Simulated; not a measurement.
AgAu:

```xyz
2
Lattice="1.4576 0.8415 4.7306 -1.4576 0.8415 4.7306 0.0000 -1.6831 4.7306" Properties=species:S:1:pos:R:3 pbc="T T T"
Au    0.0000    0.0000    7.0960
Ag    0.0000    0.0000    0.0000
```

The cell comes from a database or a generator and needn't be the stable form of this composition.

Program: an electronic-structure code. Alike in all runs: task projected density of states; potentials or basis built-in PAW; no spin polarisation; cell as given; k mesh 6 × 6 × 6; cutoff (eV) 420; smearing fermi-dirac 0.05 eV; the mesh is coarse, so values aren't converged.

Task: Order these runs on this cell by their pressure, lowest first.
A. level HSE06
B. level PBEsol
C. level LDA

Result: C (-8.7 GPa), B (-4.2 GPa), A (1.9 GPa).

Caveats: all runs use coarse meshes; the PAW data sets come from PBE, with cores solved anew for the run's functional, which leaves a small shift of forces and pressure; the thresholds are loose for stress (some runs).

Run times: 3 timed runs behind this (inputs of 2 atoms) took 4.1 to 66 s of wall time each, on 2 threads of Intel Xeon at 2.5 GHz (Skylake/Cascade Lake). The hosts were shared, so the times are rough. The program was a development build.
